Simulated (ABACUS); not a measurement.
K:

```
K
1.0
     0.00000    3.39187    3.39187
     3.39187    0.00000    3.39187
     3.39187    3.39187    0.00000
K
1
Direct
  0.00000 0.00000 0.00000
```

This isn't the form of K at room conditions, which is bcc.

| Property | Result |
| --- | --- |
| Program | ABACUS 3.10.1 |
| Task | single point |
| Functional | PBE |
| Potentials or basis | PseudoDojo NC SR 0.4.1 PBE standard |
| Cutoff | 1361 eV |
| Density cutoff | 5442 eV |
| Basis | DZP LCAO (the cutoffs set its grid) |
| k mesh | 7 × 7 × 7 |
| Occupations | fermi-dirac, width 0.05 eV |
| Spin | no spin polarisation |

On this cell: pressure -0.5 GPa; band gap on the k mesh none (metal or under the smearing width).

The same run follows on a disturbed copy (cell strained at random at fixed volume):

```
CELL_PARAMETERS angstrom
0.03724 3.46883 3.28432
3.35587 0.01206 3.30951
3.40630 3.54444 -0.03837
ATOMIC_POSITIONS crystal
K 0.99625 0.00324 0.00264
```

Problem. What does the disturbed cell give?

Solution. The energy (extrapolated to zero smearing) moves by +1.9 meV/atom; pressure -0.5 GPa; band gap on the k mesh none (metal or under the smearing width).

Stress tensor (GPa, compression positive):
```
-0.41 -0.08  0.02
-0.08 -0.57  0.07
 0.02  0.07 -0.38
```

Caveats: the atomic orbitals were generated for these runs and aren't a published set; the basis of atomic orbitals isn't converged, which shifts pressures, moduli and gaps.

Time and hardware: of two timed runs behind this (PBE single point), the shorter needed 3.6 s of wall time and the longer 6.8 s, on 4 MPI ranks of AMD EPYC 7B13 (Zen 3). Launch command: `OMP_NUM_THREADS=1 mpirun -np 4 abacus > log`. The hosts were shared with other jobs.
